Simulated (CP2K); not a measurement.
Set up this calculation in CP2K 2026.2, as the native input.

```
Task                     : relaxation of cell and atoms
Functional               : PBE
Potentials or basis      : POTENTIAL_UZH Hf GTH-PBE-q12, Te GTH-PBE-q6; TZVP-MOLOPT-PBE-GTH basis
Density cutoff           : 6123 eV
k mesh                   : 6 × 6 × 3
Occupations              : fermi-dirac, width 0.1 eV
Spin                     : no spin polarisation
SCF solver               : diagonalisation with k points
Quickstep method         : GPW
EPS_DEFAULT              : 1.0E-9
EPS_SCF                  : 1.0E-6
MAX_SCF                  : 100
SCF_GUESS                : ATOMIC
Mesh centred on Gamma    : yes
CHOLESKY                 : OFF
EPS_EIGVAL               : 1.0E-7
MIXING METHOD            : BROYDEN_MIXING
MIXING ALPHA             : 0.4
NBUFFER                  : 8
NGRIDS                   : 4
EXTRAPOLATION            : USE_PREV_P
Basis sets               : Hf TZVP-MOLOPT-PBE-GTH-q12, Te TZVP-MOLOPT-PBE-GTH-q6
Potentials               : Hf GTH-PBE-q12 of POTENTIAL_UZH, Te GTH-PBE-q6 of POTENTIAL_UZH
ADDED_MOS                : [15]
Optimiser                : BFGS
Most steps               : 40
Force threshold (eV/A)   : 0.03 eV/Å
PRESSURE_TOLERANCE (bar) : 200 bar
Target pressure (GPa)    : 0 GPa
REL_CUTOFF (Ry)          : 60 Ry
MIXING BETA (1/bohr)     : 1.5 1/bohr
CUTOFF of the grids      : 450 Ry
```

The system is HfTe2.

```
CELL_PARAMETERS angstrom
3.99240 0.00000 0.00000
-1.99620 3.45752 0.00000
0.00000 0.00000 7.03236
ATOMIC_POSITIONS crystal
Hf 0.00000 0.00000 0.00000
Te 0.66667 0.33333 0.75270
Te 0.33333 0.66667 0.24730
```

The cell is a database's computed one.

The input as run:

hfte2_vcrelax.inp

```
&GLOBAL
  PROJECT hfte2_vcrelax
  RUN_TYPE CELL_OPT
  PRINT_LEVEL LOW
&END GLOBAL
&FORCE_EVAL
  METHOD QS
  STRESS_TENSOR ANALYTICAL
  &DFT
    BASIS_SET_FILE_NAME BASIS_MOLOPT_UZH
    POTENTIAL_FILE_NAME POTENTIAL_UZH
    &MGRID
      CUTOFF 450
      REL_CUTOFF 60
      NGRIDS 4
    &END MGRID
    &QS
      METHOD GPW
      EPS_DEFAULT 1.0E-9
      EXTRAPOLATION USE_PREV_P
    &END QS
    &KPOINTS
      SCHEME MONKHORST-PACK 6 6 3
      GAMMA_CENTERED T
    &END KPOINTS
    &SCF
      SCF_GUESS ATOMIC
      EPS_SCF 1.0E-6
      MAX_SCF 100
      ADDED_MOS 15
      CHOLESKY OFF
      EPS_EIGVAL 1.0E-7
      &DIAGONALIZATION ON
        ALGORITHM STANDARD
      &END DIAGONALIZATION
      &MIXING ON
        METHOD BROYDEN_MIXING
        ALPHA 0.4
        BETA 1.5
        NBUFFER 8
      &END MIXING
      &SMEAR ON
        METHOD FERMI_DIRAC
        ELECTRONIC_TEMPERATURE [K] 1160.452
      &END SMEAR
    &END SCF
    &XC
      &XC_FUNCTIONAL
        &GGA_X_PBE
        &END GGA_X_PBE
        &GGA_C_PBE
        &END GGA_C_PBE
      &END XC_FUNCTIONAL
    &END XC
    &PRINT
      &KPOINTS ON
      &END KPOINTS
      &MULLIKEN ON
        &EACH
          CELL_OPT 0
        &END EACH
        ADD_LAST NUMERIC
      &END MULLIKEN
      &MO ON
        ENERGIES T
        OCCUPATION_NUMBERS T
        &EACH
          QS_SCF 0
          CELL_OPT 0
        &END EACH
        ADD_LAST NUMERIC
      &END MO
      &LOWDIN ON
        &EACH
          CELL_OPT 0
        &END EACH
        ADD_LAST NUMERIC
      &END LOWDIN
      &HIRSHFELD ON
        SHAPE_FUNCTION DENSITY
        &EACH
          CELL_OPT 0
        &END EACH
        ADD_LAST NUMERIC
      &END HIRSHFELD
    &END PRINT
  &END DFT
  &SUBSYS
    &CELL
      A 3.9924001523 0.0000000000 0.0000000000
      B -1.9962000762 3.4575199540 0.0000000000
      C 0.0000000000 0.0000000000 7.0323627100
      PERIODIC XYZ
    &END CELL
    &COORD
      SCALED
      Hf  0.0000000000 0.0000000000 0.0000000000
      Te  0.6666666667 0.3333333333 0.7526993500
      Te  0.3333333333 0.6666666667 0.2473006500
    &END COORD
    &KIND Hf
      BASIS_SET TZVP-MOLOPT-PBE-GTH-q12
      POTENTIAL GTH-PBE-q12
    &END KIND
    &KIND Te
      BASIS_SET TZVP-MOLOPT-PBE-GTH-q6
      POTENTIAL GTH-PBE-q6
    &END KIND
    &PRINT
      &ATOMIC_COORDINATES ON
      &END ATOMIC_COORDINATES
      &CELL ON
      &END CELL
      &SYMMETRY ON
      &END SYMMETRY
    &END PRINT
  &END SUBSYS
  &PRINT
    &FORCES ON
    &END FORCES
    &STRESS_TENSOR ON
    &END STRESS_TENSOR
  &END PRINT
&END FORCE_EVAL
&MOTION
  &CELL_OPT
    OPTIMIZER BFGS
    MAX_ITER 40
    MAX_FORCE [eV*angstrom^-1] 0.03
    RMS_FORCE [eV*angstrom^-1] 0.03
    MAX_DR 1.0E-2
    RMS_DR 1.0E-2
    EXTERNAL_PRESSURE [bar] 0.0
    PRESSURE_TOLERANCE [bar] 200
  &END CELL_OPT
  &PRINT
    &TRAJECTORY ON
    &END TRAJECTORY
    &CELL ON
    &END CELL
    &FORCES ON
    &END FORCES
    &STRESS ON
    &END STRESS
    &RESTART OFF
    &END RESTART
    &RESTART_HISTORY OFF
    &END RESTART_HISTORY
  &END PRINT
&END MOTION
```

Potentials or basis: POTENTIAL_UZH Hf GTH-PBE-q12, Te GTH-PBE-q6; TZVP-MOLOPT-PBE-GTH basis.

Launch:

```bash
$ OMP_NUM_THREADS=2 cp2k.psmp -i hfte2_vcrelax.inp -o hfte2_vcrelax.out
```

It gave:

- Relaxed volume: 32.83 Å³/atom
- Relaxed cell: a = 3.977 Å, b = 3.977 Å, c = 7.192 Å, α = 90.00°, β = 90.00°, γ = 120.02°
- Space group after relaxing (to 0.05 Å): P-3m1 (No. 164)
- Pressure after relaxing: 0.0 GPa
- Largest force after relaxing: 0.008 eV/Å
- Band gap on the k mesh: none (metal or under the smearing width)
- Mulliken charges: Hf -0.01; Te +0.00 e
- Hirshfeld charges: Hf +0.21; Te -0.11 e

Caveat: Mulliken charges move with the basis; the printed path begins after the first move; with these potentials and basis sets, volumes of gold and of layered tellurides can stand 1.5 % and more from those of plane-wave programs; this functional lacks dispersion, which binds the layers, so the pressure and a relaxed spacing across them are unreliable; the basis of atomic orbitals isn't converged, which shifts pressures, moduli and gaps.

Run time: 3.7 min on 2 threads of Arm Neoverse V2 (shared host), peak memory 0.41 GiB.
